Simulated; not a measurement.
# BaY2F8: the band gap up the ladder of functionals

One table from this session's results is given with a row withheld; the runs are named, their logs left out.

Code: an electronic-structure code. PAW datasets, plane waves. Computed at 0 K without zero-point motion; spin polarisation is off.

## The system as given

The cell was relaxed beforehand with r2SCAN.

Space group C2/m (No. 12), monoclinic; a = 6.980 Å, b = 10.497 Å, c = 4.267 Å, β = 99.9° in the conventional setting, 14.00 Å³ an atom. Ba has 12 F at 2.72–2.92 Å; Y has 8 F at 2.24–2.32 Å; F has 2 Y at 2.28–2.32 Å and 2 F at 2.56–2.58 Å and 2 Ba at 2.86–2.92 Å; F has 2 Y at 2.26 Å and 1 F at 2.59 Å and 1 Ba at 2.73 Å; F has 2 Y at 2.24 Å and 1 Ba at 2.72 Å.

Coordinates:

```cif
data_structure
_symmetry_space_group_name_H-M 'C2/m'
_symmetry_Int_Tables_number 12
_cell_length_a 6.9796
_cell_length_b 10.4968
_cell_length_c 4.2671
_cell_angle_alpha 90.000
_cell_angle_beta 99.875
_cell_angle_gamma 90.000
_cell_volume 307.99
loop_
_atom_site_label
_atom_site_type_symbol
_atom_site_symmetry_multiplicity
_atom_site_Wyckoff_symbol
_atom_site_fract_x
_atom_site_fract_y
_atom_site_fract_z
_atom_site_occupancy
Ba1 Ba 2 c 0.00000 0.00000 0.50000 1
Y1 Y 4 g 0.50000 0.17612 0.00000 1
F1 F 8 j 0.81270 0.13978 0.93718 1
F2 F 4 i 0.60868 0.00000 0.27837 1
F3 F 4 h 0.50000 0.75871 0.50000 1
```

Set-up of the first run:

Input file input.yaml:

```yaml
crystal:
  lattice:
    - [3.4898076627, -5.2483988771, -0.0038301247]
    - [3.4898076627, 5.2483988771, -0.0038301247]
    - [-0.727175964, 0.0, 4.2046649123]
  atoms:
    - { symbol: Ba, position: [0.0, 0.0, 0.5] }
    - { symbol: "Y", position: [0.3238834638, 0.6761165362, 0.0] }
    - { symbol: "Y", position: [0.6761165362, 0.3238834638, 0.0] }
    - { symbol: F, position: [0.6729255428, 0.9524833236, 0.9371750361] }
    - { symbol: F, position: [0.9524833236, 0.6729255428, 0.9371750361] }
    - { symbol: F, position: [0.6086791015, 0.6086791015, 0.2783673712] }
    - { symbol: F, position: [0.741294081, 0.258705919, 0.5] }
    - { symbol: F, position: [0.258705919, 0.741294081, 0.5] }
    - { symbol: F, position: [0.3913208985, 0.3913208985, 0.7216326288] }
    - { symbol: F, position: [0.0475166764, 0.3270744572, 0.0628249639] }
    - { symbol: F, position: [0.3270744572, 0.0475166764, 0.0628249639] }
kpoints:
  mp_grid: { grid: [4, 4, 6] }
  band_path:
    path:
      - [[0.0, 0.0, 0.0], [-0.5, 0.5, -1.478395543088e-17], [-0.5, 0.5, 0.5], [7.466186282987e-21, 6.609195963951e-20, 0.5], [0.0, 0.0, 0.0]]
      - [[-0.5, 3.99093371524e-17, 0.5], [0.0, 0.0, 0.0], [-0.5, 4.249960083651e-17, -2.512454213892e-17]]
    npoints: 10
hamiltonian:
  xc: pbe
scf:
  occupations: { method: fermi_dirac, width: 0.02 }
  n_extra_bands: 6
output:
  forces: true
  stress: true
  eigenvalues: true
```

Among the steps run: Band structure with PBE; r2SCAN at the same geometry; Single point with HSE06; PBE+SOC; PBE0.

One of the session's tables, all rows but one given; the rest of the session is left out.

| level | gap (eV) |
| --- | --- |
| PBE | 7.30 |
| r2SCAN | ? |
| HSE06 | 9.50 |
| PBE+SOC | 7.30 |
| PBE0 | 10.28 |

Q: Estimate the row for r2SCAN from the others.

As computed: gap (eV): 7.98. In the column «gap (eV)» it lies between PBE+SOC (7.30) and HSE06 (9.50).

Meshes: PBE 4×4×6, r2SCAN 4×4×6, HSE06 4×4×4, PBE+SOC 4×4×6, PBE0 4×4×4

PBE reaches 77 % of the HSE06 value, and r2SCAN 84 %. PBE0 lies 0.78 eV above HSE06, which differs from it by screening the long-range exchange.

Caveats from the session: Warnings in the runs' records: stress scf threshold loose, stress exchange threshold loose.

Cost: 5 timed runs behind this (inputs of 11 atoms) took 8.6 to 64 s of wall time each (median 10 s), on one NVIDIA H100 GPU, with 2 threads of AMD EPYC 7R13 (Zen 3). Of these: PBE band structure, 9.3 s; r2SCAN single point, 10 s; PBE0 single point, 62 s; HSE06 single point, 64 s. Each time covers all that its run computed. The hosts were shared, and the program was a development build.
